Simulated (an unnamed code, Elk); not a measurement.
## Band table of YN

```yaml
crystal:
  lattice:
    - [0.00000, 2.44660, 2.44660]
    - [2.44660, 0.00000, 2.44660]
    - [2.44660, 2.44660, 0.00000]
  atoms:
    - { symbol: Y, position: [0.00000, 0.00000, 0.00000] }
    - { symbol: N, position: [0.50000, 0.50000, 0.50000] }
```

Atoms are numbered in the order listed.

The cell is COD entry 9008768, as deposited and not checked against the literature; nothing was relaxed. The listed cell was then made from it by scaling, straining or moving an atom.

Computed with DFT, PBE, all-electron APW+lo, Dirac cores, scalar-relativistic bands in Elk 11.2.3 with local patches.

Settings: a Γ-centred 10×10×10 k mesh, Fermi–Dirac smearing of 0.0272 eV, R·Kmax = 8 on the mean sphere radius, lmax = 10, no spin polarisation; the unnamed code's LAPW agrees with Elk's plain run of this crystal within 0.15 eV in the gap (where the two part, Elk's levels and gaps are left out).

Path points, in fractions of the reciprocal vectors: Γ (0.000, 0.000, 0.000), X (0.500, 0.000, 0.500), U (0.625, 0.250, 0.625), K (0.375, 0.375, 0.750), L (0.500, 0.500, 0.500), W (0.500, 0.250, 0.750). Levels in eV from the valence-band top; bands 2 to 14, counted from the lowest band of the run. The gap is 0.19 eV, indirect from Γ to X (0.5, 0, 0.5) (so small a gap may close at points that the mesh and path miss).

```
# k(1/Å) point b2 b3 b4 b5 b6 b7 b8 b9 b10 b11 b12 b13 b14
0.000 Γ -20.46 -20.46 -20.46 -12.89 0.00 0.00 0.00 3.14 3.14 3.14 4.15 5.14 5.14
0.183 - -20.52 -20.48 -20.48 -12.78 -0.63 -0.11 -0.11 2.91 3.47 3.47 4.42 5.21 5.83
0.367 - -20.69 -20.52 -20.52 -12.50 -1.71 -0.32 -0.32 2.33 4.29 4.29 4.79 5.41 7.47
0.550 - -20.88 -20.59 -20.59 -12.24 -2.46 -0.47 -0.47 1.66 5.26 5.36 5.36 5.73 9.11
0.734 - -21.07 -20.66 -20.66 -12.16 -2.63 -0.52 -0.52 1.05 5.86 6.11 6.44 6.44 10.15
0.917 - -21.20 -20.72 -20.72 -12.26 -2.28 -0.48 -0.48 0.58 6.49 6.51 7.31 7.31 10.38
1.101 - -21.28 -20.77 -20.77 -12.41 -1.76 -0.42 -0.42 0.29 6.78 7.05 7.79 7.79 10.27
1.284 X -21.30 -20.78 -20.78 -12.48 -1.51 -0.39 -0.39 0.19 6.89 7.23 7.94 7.94 10.33
1.435 - -21.29 -20.82 -20.77 -12.42 -1.52 -0.85 -0.54 0.67 7.14 7.36 7.62 7.83 10.68
1.587 - -21.24 -20.93 -20.74 -12.25 -1.56 -1.52 -0.89 1.47 6.98 7.53 7.61 7.83 11.45
1.738 U -21.16 -21.06 -20.70 -12.02 -2.19 -1.60 -1.31 2.46 6.28 7.07 7.74 8.73 11.86
1.895 - -21.17 -21.05 -20.71 -11.94 -2.37 -1.61 -1.47 2.96 5.60 7.27 7.67 9.00 12.09
2.053 - -21.19 -20.99 -20.75 -11.89 -2.48 -1.63 -1.58 3.72 4.65 7.52 7.60 9.13 12.42
2.210 - -21.19 -20.99 -20.75 -11.89 -2.48 -1.63 -1.58 3.72 4.65 7.52 7.60 9.13 12.42
2.367 - -21.17 -21.05 -20.71 -11.94 -2.37 -1.61 -1.47 2.96 5.60 7.27 7.67 9.00 12.09
2.524 K -21.16 -21.06 -20.70 -12.02 -2.19 -1.60 -1.31 2.46 6.28 7.07 7.74 8.73 11.86
2.695 - -21.20 -21.05 -20.64 -11.77 -2.81 -1.73 -1.61 3.76 5.52 6.41 7.56 9.69 12.41
2.865 - -21.27 -20.92 -20.58 -11.62 -3.18 -1.97 -1.55 4.84 5.07 5.70 7.15 10.21 11.10
3.035 - -21.25 -20.80 -20.53 -11.64 -3.21 -2.01 -1.40 4.25 5.00 5.86 6.71 9.43 9.98
3.205 - -21.12 -20.68 -20.49 -11.84 -2.85 -1.81 -1.12 3.77 4.37 5.74 6.08 8.24 9.10
3.376 - -20.93 -20.59 -20.47 -12.17 -2.18 -1.39 -0.77 3.41 3.85 5.05 5.34 7.22 7.87
3.546 - -20.71 -20.52 -20.46 -12.52 -1.31 -0.82 -0.39 3.21 3.46 4.08 4.93 6.14 6.59
3.716 - -20.53 -20.48 -20.46 -12.79 -0.43 -0.26 -0.11 3.15 3.22 3.41 4.46 5.36 5.56
3.886 Γ -20.46 -20.46 -20.46 -12.89 0.00 0.00 0.00 3.14 3.14 3.14 4.15 5.14 5.14
4.072 - -20.55 -20.47 -20.47 -12.77 -0.45 -0.25 -0.25 3.20 3.32 3.32 4.57 5.50 5.50
4.257 - -20.77 -20.48 -20.48 -12.45 -1.41 -0.79 -0.79 3.35 3.79 3.79 5.52 6.41 6.41
4.442 - -21.06 -20.50 -20.50 -12.02 -2.42 -1.37 -1.37 3.68 4.49 4.49 6.54 7.58 7.58
4.628 - -21.33 -20.52 -20.52 -11.59 -3.28 -1.84 -1.84 4.28 5.32 5.32 7.20 8.78 8.78
4.813 - -21.51 -20.54 -20.54 -11.28 -3.86 -2.14 -2.14 5.09 6.06 6.06 7.16 9.78 9.78
4.998 L -21.58 -20.54 -20.54 -11.16 -4.06 -2.25 -2.25 5.69 6.38 6.38 6.76 10.23 10.23
5.150 - -21.56 -20.58 -20.55 -11.22 -3.95 -2.20 -2.19 5.60 5.71 6.40 7.47 10.17 10.18
5.301 - -21.49 -20.67 -20.58 -11.38 -3.63 -2.06 -2.04 5.03 5.29 6.56 8.10 9.98 10.28
5.452 - -21.39 -20.80 -20.63 -11.59 -3.19 -1.86 -1.86 4.52 4.84 6.89 8.10 9.67 10.99
5.604 - -21.26 -20.93 -20.71 -11.79 -2.71 -1.69 -1.67 4.20 4.40 7.34 7.76 9.31 12.07
5.755 - -21.13 -21.02 -20.80 -11.94 -2.32 -1.59 -1.56 4.05 4.11 7.45 7.76 9.01 12.49
5.906 W -21.05 -21.05 -20.87 -11.99 -2.15 -1.55 -1.55 4.01 4.01 7.32 7.95 8.89 12.48
6.067 - -21.15 -20.95 -20.86 -12.07 -1.92 -1.58 -1.42 2.79 5.27 7.29 7.95 8.74 12.15
6.227 - -21.23 -20.86 -20.83 -12.24 -1.56 -1.34 -1.16 1.69 6.47 7.20 7.94 8.19 11.54
6.388 - -21.28 -20.80 -20.80 -12.41 -1.52 -0.77 -0.70 0.75 7.07 7.46 7.48 7.94 10.72
6.548 X -21.30 -20.78 -20.78 -12.48 -1.51 -0.39 -0.39 0.19 6.89 7.23 7.94 7.94 10.33
```

Wall-clock times with 2 atoms in the input: unnamed code, 7.8 s, on one thread of Arm Neoverse V2 (where recorded). Time covers all that its run computed. Some hosts were shared, and the unnamed code was a development build.
